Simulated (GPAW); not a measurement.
# Si2Ni (Fm-3m) in GPAW: notebook

The runs below take Si2Ni through relaxation of cell and atoms, single point, with WC+U, WC.

Everything below comes from runs of GPAW 26.7.0. Logs are shortened: lines on timing, memory, paths and dates and some standing lists are left out, and cuts for length are marked. The log counts tension as positive stress, the text compression.

### Step 1. Starting point

Symmetry: Fm-3m, No. 225, cubic system. The conventional cell has a = 5.406 Å, b = 5.406 Å, c = 5.406 Å, α = 90.00°, β = 90.00°, γ = 90.00°. Ni (site symmetry m-3m) has 8 Si at 2.34 Å as nearest neighbours. Si (site symmetry -43m) is surrounded by 4 Ni at 2.34 Å.

### Step 2. Relaxation of cell and atoms, WC+U, target pressure 20 GPa, at which the enthalpy is minimised

Input file run.py:

```python
from ase.filters import FrechetCellFilter
from ase.io import write
from ase.optimize import BFGS
from ase.spacegroup import crystal
from ase.units import GPa
from gpaw import GPAW, PW, setup_paths

setup_paths.insert(0, '.')

# Ni 4a
# Si 8c
atoms = crystal(['Ni', 'Si'],
                basis=[[0.0, 0.0, 0.0],
                       [0.25, 0.25, 0.75]],
                spacegroup=225, setting=1,  # Fm-3m
                cellpar=[5.406, 5.406, 5.406, 90.0, 90.0, 90.0],
                primitive_cell=True)

calc = GPAW(mode=PW(600),
            xc='WC',
            kpts={'size': (7, 7, 7), 'gamma': True},
            occupations={'name': 'fermi-dirac', 'width': 0.05},
            setups={'Ni': ':d,6.2'},
            nbands=24,
            convergence={'density': 1e-06, 'energy': 1e-06, 'eigenstates': 1e-10},
            maxiter=150,
            txt='gpaw.txt')
atoms.calc = calc
opt = BFGS(FrechetCellFilter(atoms, scalar_pressure=20 * GPa), trajectory='relax.traj', logfile='-')
done = opt.run(fmax=0.02, steps=60)
calc.write('gs.gpw')
write('result.traj', atoms)
print('Converged:', done)
print('Cell:', atoms.cell.cellpar().round(4))
print('Volume:', round(atoms.get_volume(), 4))
print(atoms.get_scaled_positions().round(5))
```

Potentials or basis: PAW data sets generated in the run's folder for this functional, pw.

Command:

```
> gpaw-setup -f WC Ni Si
> OMP_NUM_THREADS=1 python run.py
```

gpaw.txt:

```text
__  _  _
 | _ |_)|_||  |
 |__||  | ||/\| - 26.7.0

Input parameters:
  mode=PW(ecut=600.0),
  convergence={'density': 1e-06, 'energy': 1e-06, 'eigenstates': 1e-10},
  kpts=MonkhorstPack(size=(7, 7, 7), gamma=True),
  maxiter=150,
  nbands=24,
  occupations=Occupations(name='fermi-dirac', width=0.05),
  setups={'Ni': ':d,6.2'},
  xc=XC(name='WC')

Diagonalizing LCAO Hamiltonian
Converting LCAO to pw mode

                    Si

           Si

       Ni

Atoms  # Å, Bohr magnetons
|   | symbol |        x |        y |        z |    initial magnetic moments |
|---|--------|----------|----------|----------|-----------------------------|
| 0 |     Ni | 0.000000 | 0.000000 | 0.000000 | ( 0.0000,  0.0000,  0.0000) |
| 1 |     Si | 4.054500 | 4.054500 | 4.054500 | ( 0.0000,  0.0000,  0.0000) |
| 2 |     Si | 1.351500 | 1.351500 | 1.351500 | ( 0.0000,  0.0000,  0.0000) |

Unit cell  # Å
| periodic |        x |        y |        z |  lengths |    angles |
|----------|----------|----------|----------|----------|-----------|
|      yes | 0.000000 | 2.703000 | 2.703000 | 3.822619 | 60.000000 |
|      yes | 2.703000 | 0.000000 | 2.703000 | 3.822619 | 60.000000 |
|      yes | 2.703000 | 2.703000 | 0.000000 | 3.822619 | 60.000000 |

Number of symmetries: 48
Symmetry operations  # r_c * U_cc + t_c -> r_c
|    | kind |            matrix            |
|----|------|------------------------------|
|  0 |  σ   |  1, 0, 0,  1, 0,-1,  1,-1, 0 |
|  1 |  C2  |  1, 0, 0,  1,-1, 0,  1, 0,-1 |
|  2 |  E   |  1, 0, 0,  0, 1, 0,  0, 0, 1 |
|  3 |  σ   |  1, 0, 0,  0, 0, 1,  0, 1, 0 |
|  4 |  C4  |  1, 0,-1,  1, 0, 0,  1,-1, 0 |
|  5 |  S6  |  1, 0,-1,  1,-1, 0,  1, 0, 0 |
|  6 |  σ   |  1, 0,-1,  0, 1,-1,  0, 0,-1 |
|  7 |  C3  |  1, 0,-1,  0, 0,-1,  0, 1,-1 |
|  8 |  S6  |  1,-1, 0,  1, 0, 0,  1, 0,-1 |
[... 251 lines left out ...]
       Ni

Atoms  # Å, Bohr magnetons
|   | symbol |         x |         y |        z |    initial magnetic moments |
|---|--------|-----------|-----------|----------|-----------------------------|
| 0 |     Ni | -0.000000 | -0.000000 | 0.000000 | ( 0.0000,  0.0000,  0.0000) |
| 1 |     Si |  4.018734 |  4.018734 | 4.018734 | ( 0.0000,  0.0000,  0.0000) |
| 2 |     Si |  1.339578 |  1.339578 | 1.339578 | ( 0.0000,  0.0000,  0.0000) |

Unit cell  # Å
| periodic |         x |         y |         z |  lengths |    angles |
|----------|-----------|-----------|-----------|----------|-----------|
[... 256 lines left out ...]
|  0.00000 | 0.00000 | 0.00000 |  # Si   2

Interpolating wave functions to new cell
[... 7 lines left out ...]
Atoms  # Å, Bohr magnetons
|   | symbol |        x |         y |        z |    initial magnetic moments |
|---|--------|----------|-----------|----------|-----------------------------|
| 0 |     Ni | 0.000000 | -0.000000 | 0.000000 | ( 0.0000,  0.0000,  0.0000) |
| 1 |     Si | 3.882745 |  3.882745 | 3.882745 | ( 0.0000,  0.0000,  0.0000) |
| 2 |     Si | 1.294248 |  1.294248 | 1.294248 | ( 0.0000,  0.0000,  0.0000) |

Unit cell  # Å
| periodic |         x |         y |        z |  lengths |    angles |
|----------|-----------|-----------|----------|----------|-----------|
|      yes | -0.000000 |  2.588497 | 2.588497 | 3.660687 | 60.000000 |
|      yes |  2.588497 | -0.000000 | 2.588497 | 3.660687 | 60.000000 |
|      yes |  2.588497 |  2.588497 | 0.000000 | 3.660687 | 60.000000 |

Number of symmetries: 48
Symmetry operations  # r_c * U_cc + t_c -> r_c
|    | kind |            matrix            |
|----|------|------------------------------|
|  0 |  σ   |  1, 0, 0,  1, 0,-1,  1,-1, 0 |
|  1 |  C2  |  1, 0, 0,  1,-1, 0,  1, 0,-1 |
|  2 |  E   |  1, 0, 0,  0, 1, 0,  0, 0, 1 |
|  3 |  σ   |  1, 0, 0,  0, 0, 1,  0, 1, 0 |
|  4 |  C4  |  1, 0,-1,  1, 0, 0,  1,-1, 0 |
|  5 |  S6  |  1, 0,-1,  1,-1, 0,  1, 0, 0 |
|  6 |  σ   |  1, 0,-1,  0, 1,-1,  0, 0,-1 |
|  7 |  C3  |  1, 0,-1,  0, 0,-1,  0, 1,-1 |
|  8 |  S6  |  1,-1, 0,  1, 0, 0,  1, 0,-1 |
[... 251 lines left out ...]
Atoms  # Å, Bohr magnetons
|   | symbol |        x |         y |        z |    initial magnetic moments |
|---|--------|----------|-----------|----------|-----------------------------|
| 0 |     Ni | 0.000000 | -0.000000 | 0.000000 | ( 0.0000,  0.0000,  0.0000) |
| 1 |     Si | 3.903460 |  3.903460 | 3.903460 | ( 0.0000,  0.0000,  0.0000) |
| 2 |     Si | 1.301153 |  1.301153 | 1.301153 | ( 0.0000,  0.0000,  0.0000) |

Unit cell  # Å
| periodic |         x |        y |         z |  lengths |    angles |
|----------|-----------|----------|-----------|----------|-----------|
|      yes | -0.000000 | 2.602307 |  2.602307 | 3.680218 | 60.000000 |
|      yes |  2.602307 | 0.000000 |  2.602307 | 3.680218 | 60.000000 |
|      yes |  2.602307 | 2.602307 | -0.000000 | 3.680218 | 60.000000 |

Number of symmetries: 48
Symmetry operations  # r_c * U_cc + t_c -> r_c
|    | kind |            matrix            |
|----|------|------------------------------|
|  0 |  σ   |  1, 0, 0,  1, 0,-1,  1,-1, 0 |
|  1 |  C2  |  1, 0, 0,  1,-1, 0,  1, 0,-1 |
|  2 |  E   |  1, 0, 0,  0, 1, 0,  0, 0, 1 |
|  3 |  σ   |  1, 0, 0,  0, 0, 1,  0, 1, 0 |
|  4 |  C4  |  1, 0,-1,  1, 0, 0,  1,-1, 0 |
|  5 |  S6  |  1, 0,-1,  1,-1, 0,  1, 0, 0 |
|  6 |  σ   |  1, 0,-1,  0, 1,-1,  0, 0,-1 |
|  7 |  C3  |  1, 0,-1,  0, 0,-1,  0, 1,-1 |
|  8 |  S6  |  1,-1, 0,  1, 0, 0,  1, 0,-1 |
[... 249 lines left out ...]
Atoms  # Å, Bohr magnetons
|   | symbol |        x |         y |        z |    initial magnetic moments |
|---|--------|----------|-----------|----------|-----------------------------|
| 0 |     Ni | 0.000000 | -0.000000 | 0.000000 | ( 0.0000,  0.0000,  0.0000) |
| 1 |     Si | 3.901598 |  3.901598 | 3.901598 | ( 0.0000,  0.0000,  0.0000) |
| 2 |     Si | 1.300533 |  1.300533 | 1.300533 | ( 0.0000,  0.0000,  0.0000) |

Unit cell  # Å
| periodic |         x |        y |         z |  lengths |    angles |
|----------|-----------|----------|-----------|----------|-----------|
|      yes | -0.000000 | 2.601065 |  2.601065 | 3.678462 | 60.000000 |
|      yes |  2.601065 | 0.000000 |  2.601065 | 3.678462 | 60.000000 |
|      yes |  2.601065 | 2.601065 | -0.000000 | 3.678462 | 60.000000 |

Number of symmetries: 48
Symmetry operations  # r_c * U_cc + t_c -> r_c
|    | kind |            matrix            |
|----|------|------------------------------|
|  0 |  σ   |  1, 0, 0,  1, 0,-1,  1,-1, 0 |
|  1 |  C2  |  1, 0, 0,  1,-1, 0,  1, 0,-1 |
|  2 |  E   |  1, 0, 0,  0, 1, 0,  0, 0, 1 |
|  3 |  σ   |  1, 0, 0,  0, 0, 1,  0, 1, 0 |
|  4 |  C4  |  1, 0,-1,  1, 0, 0,  1,-1, 0 |
|  5 |  S6  |  1, 0,-1,  1,-1, 0,  1, 0, 0 |
|  6 |  σ   |  1, 0,-1,  0, 1,-1,  0, 0,-1 |
|  7 |  C3  |  1, 0,-1,  0, 0,-1,  0, 1,-1 |
|  8 |  S6  |  1,-1, 0,  1, 0, 0,  1, 0,-1 |
[... 234 lines left out ...]
Forces  # eV/Ang
|        x |        y |        z |
|----------|----------|----------|
|  0.00000 |  0.00000 |  0.00000 |  # Ni   0
|  0.00000 |  0.00000 |  0.00000 |  # Si   1
| -0.00000 | -0.00000 | -0.00000 |  # Si   2

# Writing to gs.gpw (mode='')
```

Run time: 70 s. Hardware: 1 thread of Intel Xeon Platinum 8375C at 2.90GHz (Ice Lake), shared host; peak memory 0.21 GiB.

Results:

| Quantity | Value |
| --- | --- |
| Free energy | -16.8093 eV |
| Relaxed volume | 11.73 Å³/atom |
| Relaxed cell | a = 3.678 Å, b = 3.678 Å, c = 3.678 Å, α = 60.00°, β = 60.00°, γ = 60.00° |
| Space group after relaxing (to 0.05 Å) | Fm-3m (No. 225) |
| Energy change on relaxing (the enthalpy is what falls) | +66.9 meV/atom |
| Ionic steps | 5 |
| Pressure after relaxing | 20.0 GPa |
| Band gap on the k mesh | none (metal or under the smearing width) |

Step by step:
```
step  energy change (eV)  largest force (eV/Å)  pressure (GPa)  volume (Å³)
   1              0.0000                0.0000           -2.64        39.50
   2             -0.0043                0.0000            1.51        38.46
   3              0.2699                0.0000           23.75        34.69
   4              0.1945                0.0000           19.64        35.25
   5              0.2008                0.0000           19.99        35.20
```

Final structure:
```xyz
3
Lattice="0.0000 2.6011 2.6011 2.6011 0.0000 2.6011 2.6011 2.6011 0.0000" Properties=species:S:1:pos:R:3 pbc="T T T"
Ni    0.0000    0.0000    0.0000
Si    3.9016    3.9016    3.9016
Si    1.3005    1.3005    1.3005
```

Levels at points of the mesh, in eV from the Fermi level:
| k point | band 9 | band 10 | band 11 | band 12 | band 13 | band 14 | band 15 | band 16 |
| --- | --- | --- | --- | --- | --- | --- | --- | --- |
| (0.00, 0.00, 0.00) | -5.15 | 0.64 | 1.84 | 1.84 | 1.84 | 2.26 | 2.26 | 2.26 |

Caveat: the stock nickel data set gives pressures a few GPa off other programs; the real-space grid changes only in steps as the cell moves; U without spin polarisation on a metal has little footing; the U is typed as a test and isn't derived for this compound.

[end of part 1 of 2]
